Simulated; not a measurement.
The system is CuO.

```
CELL_PARAMETERS angstrom
0.18960 -2.17229 -2.04314
-2.01972 0.10630 -1.95984
2.38320 2.28584 -4.38944
ATOMIC_POSITIONS crystal
Cu 0.45623 0.53069 0.48541
Cu 0.97428 0.98587 0.02436
O 0.80166 0.74472 0.73928
O 0.26782 0.23873 0.25095
```

The cell comes from a database or a generator and needn't be the stable form of this composition.

The cell isn't the ideal one: all atoms moved at random, sigma 0.1 Å a component, cell strained at random, sigma 0.1.

Base run:

- Program: an electronic-structure code
- Functional: r2SCAN
- Potentials or basis: built-in PAW
- Cutoff: 500 eV (not typed: the program's choice for these potentials)
- k mesh: 10 × 10 × 5
- Occupations: fermi-dirac, width 0.05 eV
- Spin: no spin polarisation
- Hubbard terms: Cu d U = 2 eV

Its results: band gap on the k mesh none (metal or under the smearing width); pressure -10.0 GPa; largest force 1.639 eV/Å.

Task: After a change of settings the same cell gave: band gap on the k mesh none (metal or under the smearing width); pressure -7.4 GPa; largest force 1.619 eV/Å. Which change was it?
A. hubbard terms from Cu d U = 2 eV to Cu d U = 3 eV
B. hubbard terms from Cu d U = 2 eV to none; hubbard projectors from ortho-atomic (the default) to none
C. hubbard terms from Cu d U = 2 eV to Cu d U = 6 eV

Result: C.

Caveats: the run has no spin polarisation; U without spin polarisation on a metal has little footing; the PAW data sets come from PBE, with cores solved anew for the run's functional, which leaves a small shift of forces and pressure; forces of over 1 eV/Å show positions far from the minimum, so gaps and moduli don't describe the material at rest.

Wall-clock times with 4 atoms in the input: r2SCAN band structure, 56 s; r2SCAN+U band structure (7 runs), 63 to 80 s each. They ran on 2 threads of Arm Neoverse V1. Launch command: `dft run input.yaml --threads 2 --pin off --max-ram 5632MiB --backend cpu --events-out ev --progress --plain --runs-dir out`. Each time covers all that its run computed. The hosts were shared, and the program was a development build.
